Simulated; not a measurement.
Runs of the program on ZrO2. The structure is monoclinic, space group C2/m (No. 12). The conventional cell has a = 13.270 Å, b = 3.986 Å, c = 7.057 Å, α = 90.00°, β = 107.11°, γ = 90.00°. Zr (site symmetry m) has 5 O at 1.99 to 2.25 Å as nearest neighbours. Zr (site symmetry m) has 5 O at 1.93 to 2.16 Å as nearest neighbours. O (site symmetry m) has 3 Zr at 2.03 to 2.25 Å as nearest neighbours. O (site symmetry m) is surrounded by 3 Zr at 2.07 to 2.16 Å. O (site symmetry m) is surrounded by 2 Zr at 1.93 to 1.99 Å. O (site symmetry m) is surrounded by 3 Zr at 2.10 to 2.29 Å. The cell comes from a database or a generator and needn't be the stable form of this composition.

| task | level | cell | k mesh | points for each segment of the path | gap on the mesh (eV) | pressure (GPa) | relaxed volume (Å³/atom) | largest force (eV/Å) |
| --- | --- | --- | --- | --- | --- | --- | --- | --- |
| relaxation of cell and atoms | RPBE | relaxed | 7 × 7 × 4 | - | 4.35 | 0.0 | 15.37 | - |
| relaxation of cell and atoms | BLYP | relaxed | 7 × 7 × 4 | - | 4.31 | 0.0 | 15.46 | 0.01 |
| band structure | revPBE | as given | 7 × 7 × 4 | 10 | (a) | 4.9 | - | 0.13 |
| single point | PBE | as given | 4 × 4 × 3 | - | (b) | (c) | - | 0.09 |

Alike in all rows: potentials or basis built-in PAW; no spin polarisation; cutoff (eV) 420; smearing fermi-dirac 0.05 eV.

Question: Fill in the values left out.

Answer: (a) 4.46; (b) 4.43; (c) 2.5.

Caveats: odd divisions of the mesh miss points on the zone boundary, where band edges often lie, so the gap on the mesh can be too wide (some runs); the PAW data sets come from PBE, with cores solved anew for the run's functional, which leaves a small shift of forces and pressure (some runs); the plane-wave basis is chosen anew once the cell has moved, so the energies of steps on either side of that aren't comparable (some runs).

A k mesh can miss the band edges, and the runs leave out spin-orbit coupling on Zr.

Wall times with 12 atoms in the input: PBE single point, 2.5 s; revPBE band structure, 27 s; BLYP cell relaxation, 81 s; RPBE cell relaxation, 1.8 min. They ran on 4 threads of Arm Neoverse V2. Launch command: `dft run input.yaml --threads 4 --pin off --max-ram 11264MiB --backend cpu --events-out ev --progress --plain --runs-dir out`. Each time covers all that its run computed. The hosts were shared, and the program was a development build.
